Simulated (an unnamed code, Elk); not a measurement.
## Na$_{2}$S: eigenvalues along the path

```
Na S
1.0
     0.00000    3.26300    3.26300
     3.26300    0.00000    3.26300
     3.26300    3.26300    0.00000
Na S
2 1
Cartesian
  1.6315 1.6315 1.6315
  4.8945 4.8945 4.8945
  0.0000 0.0000 0.0000
```

Atom numbers follow the list: Na1, Na2, S3.

The cell is COD entry 1011374, as deposited and not checked against the literature; nothing was relaxed.

Computed with DFT, PBE, all-electron APW+lo, Dirac cores, scalar-relativistic bands with second-variational spin-orbit coupling (Elk 11.2.3 with local patches).

The runs use a Γ-centred 7×7×7 k mesh, Fermi–Dirac smearing of 0.0272 eV, R·Kmax = 8 on the mean sphere radius, lmax = 10, no spin polarisation; Elk's stock basis has no local orbital for empty d or f shells, so empty levels can lie too high; the unnamed code's LAPW agrees with Elk's plain run of this crystal within 0.15 eV in the gap (where the two part, Elk's levels and gaps are left out); second-variational spin–orbit splittings of p shells run somewhat low.

Path points, in fractions of the reciprocal vectors: Γ (0.000, 0.000, 0.000), X (0.500, 0.000, 0.500), U (0.625, 0.250, 0.625), K (0.375, 0.375, 0.750), L (0.500, 0.500, 0.500), W (0.500, 0.250, 0.750). Levels in eV from the valence-band top, one of each degenerate spinor pair; bands 17 to 35, counted from the lowest band of the run. The gap is 2.49 eV, direct at Γ.

```
# k(1/Å) point b17 b19 b21 b23 b25 b27 b29 b31 b33 b35
0.000 Γ -10.18 -0.07 0.00 0.00 2.49 7.75 7.76 7.76 9.43 9.43
0.193 - -10.14 -0.30 -0.09 -0.05 2.92 7.52 7.89 7.90 8.53 9.57
0.385 - -10.06 -0.78 -0.22 -0.17 3.75 7.00 7.37 8.27 8.28 9.97
0.578 - -9.96 -1.18 -0.36 -0.32 4.20 6.49 7.08 8.84 8.84 10.65
0.770 - -9.88 -1.42 -0.47 -0.43 3.99 6.13 7.87 9.46 9.47 11.55
0.963 X -9.85 -1.50 -0.51 -0.47 3.84 6.00 8.49 9.80 9.81 11.77
1.076 - -9.85 -1.47 -0.56 -0.47 3.93 6.09 8.40 9.55 9.59 12.09
1.190 - -9.85 -1.39 -0.74 -0.43 4.19 6.29 8.18 9.12 9.13 11.47
1.303 U -9.85 -1.26 -0.96 -0.38 4.54 6.43 7.89 8.65 8.93 10.80
1.451 - -9.86 -1.21 -0.98 -0.41 4.77 6.47 7.58 8.11 9.53 10.66
1.598 - -9.86 -1.21 -0.94 -0.47 4.95 6.49 7.31 7.93 9.88 10.65
1.745 - -9.86 -1.21 -0.98 -0.41 4.77 6.47 7.58 8.11 9.53 10.66
1.893 K -9.85 -1.26 -0.96 -0.38 4.54 6.43 7.89 8.65 8.93 10.80
2.097 - -9.89 -1.25 -0.93 -0.25 5.29 5.95 7.40 7.99 9.71 9.89
2.301 - -9.96 -1.25 -0.57 -0.13 4.89 6.32 7.14 7.76 8.86 11.26
2.505 - -10.06 -0.91 -0.27 -0.05 3.89 7.22 7.31 8.04 8.24 9.84
2.710 - -10.14 -0.37 -0.09 -0.02 2.96 7.54 7.83 7.88 8.77 9.27
2.914 Γ -10.18 -0.07 0.00 0.00 2.49 7.75 7.76 7.76 9.43 9.43
3.081 - -10.15 -0.28 -0.06 -0.01 2.81 7.61 7.82 7.84 9.12 9.12
3.247 - -10.09 -0.78 -0.10 -0.05 3.49 7.26 7.81 7.82 8.98 8.99
3.414 - -10.01 -1.25 -0.14 -0.09 4.17 6.88 7.51 7.51 9.54 9.55
3.581 - -9.95 -1.56 -0.17 -0.12 4.63 6.58 7.25 7.25 10.51 10.52
3.748 L -9.93 -1.67 -0.18 -0.13 4.80 6.46 7.15 7.16 11.23 11.62
3.918 - -9.91 -1.61 -0.32 -0.19 5.07 6.00 7.34 7.39 10.80 11.00
4.088 - -9.89 -1.44 -0.65 -0.30 5.38 5.73 7.44 7.82 9.88 10.73
4.258 - -9.86 -1.21 -0.94 -0.47 4.95 6.49 7.31 7.93 9.88 10.65
4.429 W -9.85 -1.07 -1.03 -0.61 4.80 7.23 7.25 7.30 10.64 10.65
4.589 - -9.85 -1.28 -0.78 -0.58 4.49 6.63 7.85 7.86 10.18 11.27
4.750 - -9.85 -1.45 -0.58 -0.51 4.03 6.17 8.32 8.99 9.90 12.00
4.910 X -9.85 -1.50 -0.51 -0.47 3.84 6.00 8.49 9.80 9.81 11.77
```

Wall-clock times with 3 atoms in the input: unnamed code, 4.5 s on one thread (processor not recorded). Some hosts were shared, so the times are rough. The unnamed code was a development build.
